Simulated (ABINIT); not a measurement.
Wanted: the native input for an ABINIT 10.8.3 (patched build) run.

```yaml
Task: band structure
Functional: PBEsol
Potentials_or_basis: JTH PAW PBE v2.0
Cutoff: 517 eV
k_mesh: 7 × 7 × 4
Occupations: fermi-dirac, width 0.05 eV
Spin: no spin polarisation
Fine-grid_cutoff: 1034.03 eV
```

MgTe:

```
Te Mg
1.0
     4.21429    0.00000    0.00000
    -2.10715    3.64969    0.00000
     0.00000    0.00000    6.86211
Te Mg
2 2
Direct
  0.66667 0.33333 0.75000
  0.33333 0.66667 0.25000
  0.00000 0.00000 0.00000
  0.00000 0.00000 0.50000
```

The cell comes from a database or a generator and needn't be the stable form of this composition.

The input as run:

run.abi

```
# Datasets: ground state, then fixed potential
ndtset 2

# Pseudopotentials
pp_dirpath "./"
pseudos "Te.GGA_PBE-JTH.xml, Mg.GGA_PBE-JTH.xml"

# Structure
acell 3*1.0 Angstrom
rprim
     4.2142942202     0.0000000000     0.0000000000
    -2.1071471101     3.6496858537     0.0000000000
     0.0000000000     0.0000000000     6.8621117800
ntypat 2
znucl 52 12
natom 4
typat 1 1 2 2
xred
     0.6666666667     0.3333333333     0.7500000000
     0.3333333333     0.6666666667     0.2500000000
     0.0000000000     0.0000000000     0.0000000000
     0.0000000000     0.0000000000     0.5000000000

# Plane-wave basis
ecut 19.0
pawecutdg 38.0
pawxcdev 0

# Exchange and correlation
ixc -116133

# Bands and occupations
occopt 3
tsmear 0.05 eV

# SCF cycle
nstep 100

# Output
iomode 3
prtwf 0
prteig 0
prtebands 0
enunit 1
prtden1 1

# Dataset 1
kptopt1 1
ngkpt1 7 7 4
nshiftk1 1
shiftk1 0.0 0.0 0.0
nband1 20
tolvrs1 1.0e-9

# Dataset 2: bands along G-M-K-G-A-L-H-A
iscf2 -2
getden2 1
nband2 26
nbdbuf2 4
tolwfr2 1.0e-11
kptopt2 -7
ndivsm2 6
prteig2 1
kptbounds2
     0.0000000000     0.0000000000     0.0000000000
     0.5000000000     0.0000000000     0.0000000000
     0.3333333333     0.3333333333     0.0000000000
     0.0000000000     0.0000000000     0.0000000000
     0.0000000000     0.0000000000     0.5000000000
     0.5000000000     0.0000000000     0.5000000000
     0.3333333333     0.3333333333     0.5000000000
     0.0000000000     0.0000000000     0.5000000000
```

Potentials or basis: JTH PAW PBE v2.0.

Launch:

```bash
$ abinit run.abi > log 2>&1
```

Results of the run:

```json
{
 "Pressure": "-1.2 GPa",
 "Band gap on the k mesh": "1.04 eV, indirect (least direct gap 1.81 eV)",
 "Band gap along the path": "0.81 eV, indirect (least direct gap 1.81 eV)",
 "Valence electrons inside the program's atomic spheres": "Te 3.21; Mg 8.17"
}
```

Caveat: the PAW data sets were made with another functional, which shifts forces and pressure a little; spin-orbit coupling is left out, which moves the levels of the heavy elements; the mesh misses the band edges, which the band path finds closer together.

Run time: 2.2 min on 1 thread of Arm Neoverse V2 (shared host), peak memory 0.21 GiB.
